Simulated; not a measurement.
## MgBr2 — ⁸¹Br NMR of the central transition

Cell: a COD entry, ions relaxed with PBE at fixed cell.

```cif
data_structure
_symmetry_space_group_name_H-M 'P 1'
_symmetry_Int_Tables_number 1
_cell_length_a 3.8100
_cell_length_b 3.8100
_cell_length_c 6.2600
_cell_angle_alpha 90.000
_cell_angle_beta 90.000
_cell_angle_gamma 120.000
_cell_volume 78.70
loop_
_atom_site_label
_atom_site_type_symbol
_atom_site_fract_x
_atom_site_fract_y
_atom_site_fract_z
_atom_site_occupancy
Mg1 Mg 0.00000 0.00000 0.00000 1
Br2 Br 0.33333 0.66667 0.24132 1
Br3 Br 0.66667 0.33333 0.75868 1
```

Sites (sets of like atoms) are named by element and the number of their first atom in this list.

Method: Kohn–Sham DFT, PBE, plane waves and PAW, scalar-relativistic, 420 eV cutoff, Γ-centred 8×8×5 k-points, Fermi–Dirac smearing 0.02 eV.

⁸¹Br has I = 3/2 and Q = 257.9 mb (Pyykkö 2018); at 35.2 T its Larmor frequency is ν₀ = 406.2 MHz. Only the quadrupole interaction is simulated: positions count from each site's isotropic chemical shift, and J coupling is left out, as are shift anisotropy and dipolar coupling, which fast spinning averages.

(1) What does the ⁸¹Br spectrum (fast magic-angle spinning) show for each site?

Results:

(1) 

```json
{"site": "Br", "first shell": "3 Mg at 2.67 Å", "C_Q (MHz)": "-17.7", "η": "0.00", "P_Q (MHz)": "17.7", "δ_QIS (ppm)": "-47.3", "breadth (kHz)": "41.1"}
```

δ_QIS = −(ν_Q²/30ν₀²)[I(I+1) − 3/4](1 + η²/3) × 10⁶ ppm with ν_Q = 3|C_Q|/[2I(2I−1)]; it falls as 1/B₀² in ppm, and the breadth as 1/B₀ in kHz.

The broadest static pattern spans 100 kHz. The table holds for spinning faster than that; slower spinning leaves sidebands.

An axis of threefold or higher order runs through Br, so V_zz lies along it and η is zero.

Run time: the run behind this (3 atoms in its input) took 8.5 s of wall time on one thread of Intel Xeon Platinum 8488C (Sapphire Rapids). Launch command: `dft run input.yaml --threads 1 --pin off --max-ram 3072MiB --backend cpu --events-out ev --progress --plain --runs-dir out`. The host was shared, and the program was a development build.
